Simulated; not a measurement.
# NiO2 (P-3m1), a sublattice moved along a line

Level of theory: DFT r2SCAN, scalar-relativistic, plane waves, PAW. Settings: plane waves to 500 eV, k-mesh 12×12×6 (Γ-centred), Gaussian smearing 0.05 eV. No spin polarisation. A magnetic state may lie lower. Energies are free energies at this smearing, counted from the undisturbed cell; pressure is positive in compression.

The undisturbed cell (relaxed at this level; it needn't be the usual structure):

```xyz
3
Lattice="2.7762 0.0000 0.0000 -1.3881 2.4043 0.0000 0.0000 0.0000 4.6070" Properties=species:S:1:pos:R:3 pbc="T T T"
Ni    0.0000    0.0000    2.3035
O     1.3881    0.8014    3.2428
O     0.0000    1.6029    1.3641
```

The cell holds layers and no dispersion correction was added, so their binding is poorly described.

Every Ni atom is moved by x along the Cartesian unit vector (0.000, -0.863, 0.506); the cell and all other atoms stay fixed.

```tsv
x (Å)	ΔE (meV/cell)
-0.1000	144.8
-0.0500	35.8
0.0000	0.0
0.0250	8.9
0.0750	81.0
0.0875	110.5
```

Predict the force along x on the moved atoms (eV/Å) at each point.

```tsv
x (Å)	force along x on the moved atoms (eV/Å)
-0.1000	2.94
-0.0500	1.44
0.0000	0.00
0.0250	-0.72
0.0750	-2.18
0.0875	-2.55
```

Cost: 6 runs of about 6.8 core-minutes in all, on AMD EPYC (Zen 3) (shared hosts).